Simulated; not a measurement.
EuTiO3:

```
Eu Ti O
1.0
    -2.74055    2.74055    3.93818
     2.74055   -2.74055    3.93818
     2.74055    2.74055   -3.93818
Eu Ti O
2 2 6
Cartesian
  2.7405 0.0000 1.9691
  0.0000 2.7405 1.9691
  0.0000 0.0000 3.9382
  0.0000 0.0000 0.0000
  1.1397 1.6008 0.0000
  1.6008 1.1397 3.9382
  -1.1397 1.6008 3.9382
  3.8803 1.1397 0.0000
  0.0000 0.0000 1.9691
  0.0000 0.0000 5.9073
```

The cell is a database's computed one.

Base run:

| Item | Value |
| --- | --- |
| Program | unnamed code |
| Functional | PBEsol |
| Potentials or basis | built-in PAW |
| Cutoff | 420 eV (not typed: the program's choice for these potentials) |
| k mesh | 6 × 6 × 6 |
| Occupations | fermi-dirac, width 0.05 eV |
| Spin | collinear spin, ferromagnetic start |
| Starting moments | [8.75, 8.75, 1.25, 1.25, 0.0, 0.0, 0.0, 0.0, 0.0, 0.0] μB |
| Fixed moment | 20 μB |

Its results: pressure 13.6 GPa; site moments Eu +6.76; Ti +0.84; O +0.47, +0.44 μB; largest force 0.202 eV/Å.

Task: After a change of settings the same cell gave: pressure 1.4 GPa; site moments Eu +6.63; Ti +0.41; O +0.14 μB; largest force 0.008 eV/Å. Which change was it?
A. fixed moment from 20 μB to 8 μB; moments at the start from [8.75, 8.75, 1.25, 1.25, 0.0, 0.0, 0.0,  to [3.5, 3.5, 0.5, 0.5, 0.0, 0.0, 0.0, 0.0,
B. fixed moment from 20 μB to 32 μB; moments at the start from [8.75, 8.75, 1.25, 1.25, 0.0, 0.0, 0.0,  to [14.0, 14.0, 2.0, 2.0, 0.0, 0.0, 0.0, 0.
C. fixed moment from 20 μB to 24 μB; moments at the start from [8.75, 8.75, 1.25, 1.25, 0.0, 0.0, 0.0,  to [10.5, 10.5, 1.5, 1.5, 0.0, 0.0, 0.0, 0.
D. fixed moment from 20 μB to 16 μB; moments at the start from [8.75, 8.75, 1.25, 1.25, 0.0, 0.0, 0.0,  to [7.0, 7.0, 1.0, 1.0, 0.0, 0.0, 0.0, 0.0,

Result: D.

Caveats: the total moment is fixed, so each spin has its own Fermi level; the PAW data sets come from PBE, with cores solved anew for the run's functional, which leaves a small shift of forces and pressure; the thresholds are loose for stress.

Cost: 7 timed runs behind this (PBEsol single point; inputs of 10 atoms) needed 18 to 50 s of wall time each (median 21 s), on 4 threads of Arm Neoverse V1. Launch command: `dft run input.yaml --threads 4 --pin off --max-ram 11264MiB --backend cpu --events-out ev --progress --plain --runs-dir out`. The hosts were shared, so the times are rough. The program was a development build.
